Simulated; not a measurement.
MoS2:

```
CELL_PARAMETERS angstrom
3.16900 0.00000 0.00000
-1.58450 2.74443 0.00000
0.00000 0.00000 12.32400
ATOMIC_POSITIONS crystal
Mo 0.66667 0.33333 0.75000
Mo 0.33333 0.66667 0.25000
S 0.66667 0.33333 0.37700
S 0.33333 0.66667 0.87700
S 0.66667 0.33333 0.12300
S 0.33333 0.66667 0.62300
```

Base run:

| Property | Result |
| --- | --- |
| Program | unnamed code |
| Functional | PBE |
| Potentials or basis | all-electron LAPW, scalar-relativistic |
| Cutoff | 241 eV (chosen from the basis error) |
| Basis error allowed | 0.002 eV/atom |
| k mesh | 10 × 10 × 3 |
| Occupations | fermi-dirac, width 0.05 eV |
| Spin | no spin polarisation |

Its results: band gap on the k mesh 0.93 eV, indirect (least direct gap 1.87 eV); pressure 2.0 GPa; largest force 0.064 eV/Å.

Q: After a change of settings the same cell gave: band gap on the k mesh 1.03 eV, indirect (least direct gap 1.98 eV); pressure 0.8 GPa; largest force 0.243 eV/Å. Which change was it?
A. functional from PBE to LDA
B. functional from PBE to r2SCAN
C. functional from PBE to PBEsol

A: B.

r2SCAN gives the wider gap, since meta-GGAs in the generalised Kohn-Sham scheme recover part of the derivative discontinuity.

Caveats: this functional lacks dispersion, which binds the layers, so the pressure and a relaxed spacing across them are unreliable (some runs).

Wall time of the runs with 6 atoms in the input: PBE band structure, 18 s; PBEsol band structure, 22 s; LDA band structure, 22 s; r2SCAN band structure, 24 s. They ran on 4 threads of Intel Xeon Platinum 8259CL (Skylake/Cascade Lake). The times give a sense of scale, and aren't a controlled comparison. The hosts were shared with other jobs. The program was a development build.
